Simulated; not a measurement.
Crystal: ScRu3C.

```xyz
5
Lattice="4.0613 0.0000 0.0000 0.0000 4.0613 0.0000 0.0000 0.0000 4.0613" Properties=species:S:1:pos:R:3 pbc="T T T"
Ru    2.0307    2.0307    0.0000
Ru    2.0307    0.0000    2.0307
Ru    0.0000    2.0307    2.0307
Sc    0.0000    0.0000    0.0000
C     2.0307    2.0307    2.0307
```

The cell comes from a database or a generator and needn't be the stable form of this composition.

```yaml
Program: an electronic-structure code
Task: single point
Functional: PBE
Potentials_or_basis: built-in PAW
Cutoff: "420 eV (not typed: the program's choice for these potentials)"
k_mesh: 7 × 7 × 7
Occupations: fermi-dirac, width 0.05 eV
Spin: no spin polarisation
```

On this cell: pressure 2.4 GPa; largest force zero by symmetry; band gap on the k mesh none (metal or under the smearing width).

The same run follows on a disturbed copy (atoms moved at random, drawn with an rms of 0.05 Å):

```
Ru Sc C
1.0
     4.06131    0.00000    0.00000
     0.00000    4.06131    0.00000
     0.00000    0.00000    4.06131
Ru Sc C
3 1 1
Cartesian
  2.0309 2.0230 0.0071
  2.0742 0.0445 2.0493
  -0.0213 2.0439 2.0775
  -0.0759 0.0184 0.0081
  2.0521 2.0704 2.0723
```

Q: What changes?

A: The energy (extrapolated to zero smearing) moves by +13.4 meV/atom; pressure 3.1 GPa; largest force 0.760 eV/Å; band gap on the k mesh none (metal or under the smearing width).

Forces on the atoms (eV/Å):
```
Ru  -0.249  0.229  0.570
Ru  -0.533 -0.372 -0.062
Ru   0.715  0.093 -0.242
Sc   0.612 -0.033  0.140
C   -0.544  0.083 -0.405
```

Stress tensor (GPa, compression positive):
```
 3.32  0.11 -0.12
 0.11  2.89  0.05
-0.12  0.05  3.06
```

Cost: of two timed runs behind this (PBE single point; inputs of 5 atoms), the shorter needed 1.9 s of wall time and the longer 16 s, on 2 threads of Intel Xeon Platinum 8259CL (Skylake/Cascade Lake). Launch command: `dft run input.yaml --threads 2 --pin off --max-ram 5120MiB --backend cpu --events-out ev --progress --plain --runs-dir out`. The hosts were shared with other jobs. The program was a development build.
